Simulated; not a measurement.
Bulk crystal (HfS) after relaxation:

```cif
data_structure
_symmetry_space_group_name_H-M 'P 1'
_symmetry_Int_Tables_number 1
_cell_length_a 3.3986
_cell_length_b 3.3986
_cell_length_c 3.4512
_cell_angle_alpha 90.000
_cell_angle_beta 90.000
_cell_angle_gamma 120.000
_cell_volume 34.52
loop_
_atom_site_label
_atom_site_type_symbol
_atom_site_fract_x
_atom_site_fract_y
_atom_site_fract_z
_atom_site_occupancy
Hf1 Hf 0.00000 0.00000 0.00000 1
S1 S 0.66667 0.33333 0.50000 1
```

Miller indices refer to the conventional cell of P-6m2 (No. 187), a = 3.399 Å, b = 3.399 Å, c = 3.451 Å, α = 90.00°, β = 90.00°, γ = 120.00°.

Consider the (110) slab of 7 planes, 10.2 Å thick with 15 Å of vacuum as cut; outer planes HfS (top) and HfS (bottom), all atoms relaxed.

Method: DFT PBE, scalar-relativistic, plane waves, PAW. Settings: cutoff 420 eV, Γ-centred mesh 10×6×1 on the computed 14-atom cell, Gaussian smearing of 0.10 eV; no spin polarisation. A dipole correction removes the field between periodic images along c.

**Question.** Predict the surface energy (mean of both faces).

**Answer.** 1.82 J/m².

**Question.** Give the work function.

**Answer.** 3.66 eV.

**Question.** The top two planes lie 1.699 Å apart in the bulk. How does relaxation change this?

**Answer.** The spacing becomes 1.625 Å (-4.3 %), and the top plane rumples by 0.318 Å.

Spin-orbit coupling is left out, which matters for the bands of heavy elements.

Wall times, where recorded: PBE single point (2 runs, 2 to 14 atoms), 12 s to 2.4 min each on one thread of Intel Xeon 6975P-C (Granite Rapids); PBE cell relaxation (2 atoms), 92 s on one thread of AMD EPYC 7571; PBE relaxation (14 atoms), 8.4 min on one thread of Intel Xeon 6975P-C (Granite Rapids). Each time covers all that its run computed. The hosts were shared, so the times are rough. The program was a development build.
